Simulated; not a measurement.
Crystal: ThS.

```xyz
2
Lattice="0.0000 2.8410 2.8410 2.8410 0.0000 2.8410 2.8410 2.8410 0.0000" Properties=species:S:1:pos:R:3 pbc="T T T"
Th    0.0000    0.0000    0.0000
S     2.8410    2.8410    2.8410
```

- Program: an electronic-structure code
- Task: single point
- Functional: PBE
- Potentials or basis: built-in PAW
- Cutoff: 420 eV (not typed: the program's choice for these potentials)
- k mesh: 8 × 8 × 8
- Occupations: fermi-dirac, width 0.05 eV
- Spin: no spin polarisation

On this cell: pressure 2.4 GPa; largest force zero by symmetry; band gap on the k mesh none (metal or under the smearing width).

The same run follows on a disturbed copy (atoms moved at random, drawn with an rms of 0.05 Å):

```
Th S
1.0
     0.00000    2.84100    2.84100
     2.84100    0.00000    2.84100
     2.84100    2.84100    0.00000
Th S
1 1
Direct
  0.99362 0.00872 0.98367
  0.51291 0.49464 0.49532
```

Question: What does the disturbed cell give?

Answer: The energy (extrapolated to zero smearing) moves by +17.0 meV/atom; pressure 2.7 GPa; largest force 0.767 eV/Å; band gap on the k mesh none (metal or under the smearing width).

Forces in eV/Å, atoms in the order of the input:
```
Th  -0.058  0.754  0.124
S    0.058 -0.754 -0.124
```

Stress tensor (GPa, compression positive):
```
 2.42  0.04  0.01
 0.04  3.37 -0.08
 0.01 -0.08  2.44
```

Caveats: spin-orbit coupling is left out, which moves the levels of the heavy elements.

Timing: of two timed runs behind this (PBE single point; inputs of 2 atoms), the shorter took 0.9 s of wall time and the longer 12 s, on 2 threads of Arm Neoverse V1. Launch command: `dft run input.yaml --threads 2 --pin off --max-ram 5120MiB --backend cpu --events-out ev --progress --plain --runs-dir out`. The hosts were shared, so the times are rough. The program was a development build.
